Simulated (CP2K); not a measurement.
SiC (Moissanite), 4 atoms in the cell. It takes space group P6_3mc (No. 186, hexagonal). Conventional cell: a = 3.076 Å, b = 3.076 Å, c = 5.048 Å, α = 90.00°, β = 90.00°, γ = 120.00°. Si (site symmetry 3m) is surrounded by 4 C at 1.87 to 1.94 Å. C (site symmetry 3m) has 4 Si at 1.87 to 1.94 Å as nearest neighbours. 

* Program: CP2K 2026.2
* Task: single point
* Functional: LDA
* Potentials or basis: GTH_POTENTIALS Si GTH-PADE-q4, C GTH-PADE-q4; TZVP-MOLOPT-PBE-GTH basis
* Density cutoff: 6123 eV
* k mesh: 10 × 10 × 5
* Occupations: gaussian, width 0.05 eV
* Spin: no spin polarisation
* SCF solver: diagonalisation with k points
* Quickstep method: GPW
* EPS_DEFAULT: 1.0E-10
* EPS_SCF: 1.0E-6
* MAX_SCF: 100
* SCF_GUESS: ATOMIC
* k points reduced by the point group: yes
* Mesh centred on Gamma: yes
* CHOLESKY: OFF
* EPS_EIGVAL: 1.0E-7
* MIXING METHOD: BROYDEN_MIXING
* MIXING ALPHA: 0.4
* NBUFFER: 8
* NGRIDS: 4
* Basis sets: Si TZVP-MOLOPT-PBE-GTH-q4, C TZVP-MOLOPT-PBE-GTH-q4
* Potentials: Si GTH-PADE-q4 of GTH_POTENTIALS, C GTH-PADE-q4 of GTH_POTENTIALS
* ADDED_MOS: [14]
* REL_CUTOFF (Ry): 60 Ry
* MIXING BETA (1/bohr): 1.5 1/bohr
* CUTOFF of the grids: 450 Ry

Potentials or basis: GTH_POTENTIALS Si GTH-PADE-q4, C GTH-PADE-q4; TZVP-MOLOPT-PBE-GTH basis.

Command:

```console
$ OMP_NUM_THREADS=1 cp2k.psmp -i sic_scf.inp -o sic_scf.out
```

Hardware: 1 thread of Arm Neoverse V2, on a shared host.

**Question.** How long does it take, and how much memory?

**Answer.** It took 55 s on 1 thread of Arm Neoverse V2, with other jobs on the host, peak memory 0.32 GiB. Counts: scf iterations 13, k points 42, basis 68, bands 22, force evaluations 1.
